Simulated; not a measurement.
Zr₃Al: computed properties

Level of theory: DFT r2SCAN, scalar-relativistic, plane waves, PAW.

Settings: cutoff 500 eV, Γ-centred mesh 10×10×10 on the computed 4-atom cell, Gaussian smearing of 0.10 eV; no spin polarisation.

The structure is relaxed at this level of theory with its symmetry kept. Whether it is the stable form of this composition wasn't checked.

It takes space group Pm-3m (No. 221, cubic). The conventional cell has a = 4.377 Å, b = 4.377 Å, c = 4.377 Å, α = 90.00°, β = 90.00°, γ = 90.00°. Zr (site symmetry 4/mmm) has 8 Zr at 3.09 Å and 4 Al at 3.09 Å as nearest neighbours. Al (site symmetry m-3m) has 12 Zr at 3.09 Å as nearest neighbours.

```json
{
  "Volume per atom": "20.96 Å³",
  "Formation energy from the elements' standard states (uncorrected)": "-0.319 eV/atom",
  "Generalised Kohn–Sham band gap": "none (metal)",
  "Density of states at the Fermi level": "2.69 states/eV per cell",
  "Löwdin character within 0.5 eV of the Fermi level": "Zr 4d 84 %",
  "Bulk modulus": "102 GPa",
  "Its pressure derivative": "3.7",
  "Bader charges (e)": "Zr (3 in the cell) 0.42, Al (1 in the cell) -1.26"
}
```

Cost: 6 runs of about 2.5 core-minutes in all, on AMD EPYC 7R43 (Zen 3) (shared hosts).